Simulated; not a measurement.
Crystal: CsBr.

```
Cs Br
1.0
     4.32562    0.00000    0.00000
     0.00000    4.32562    0.00000
     0.00000    0.00000    4.32562
Cs Br
1 1
Direct
  0.00000 0.00000 0.00000
  0.50000 0.50000 0.50000
```

The cell comes from a database or a generator and needn't be the stable form of this composition.

Base run:

```yaml
Program: an electronic-structure code
Functional: PBEsol
Potentials_or_basis: all-electron LAPW, scalar-relativistic
Cutoff: 100 eV (chosen from the basis error)
Basis_error_allowed: 0.001 eV/atom
k_mesh: 6 × 6 × 6
Occupations: fermi-dirac, width 0.05 eV
Spin: no spin polarisation
```

Its results: band gap on the k mesh 4.23 eV, indirect (least direct gap 4.24 eV); pressure -0.8 GPa.

Q: The run is repeated on the same cell with these changes: functional from PBEsol to LDA. What comes out?

A: Band gap on the k mesh 4.03 eV, indirect (least direct gap 4.04 eV); pressure -2.0 GPa.

LDA binds more tightly than PBEsol, so the same cell stands under less pressure.

Caveats: spin-orbit coupling is left out, which moves the levels of the heavy elements.

Wall times with 2 atoms in the input: PBEsol band structure, 6.5 s; LDA band structure, 10 s. They ran on one thread of Intel Xeon at 2.7 GHz. The times give a sense of scale, and aren't a controlled comparison. The hosts were shared, and the program was a development build.
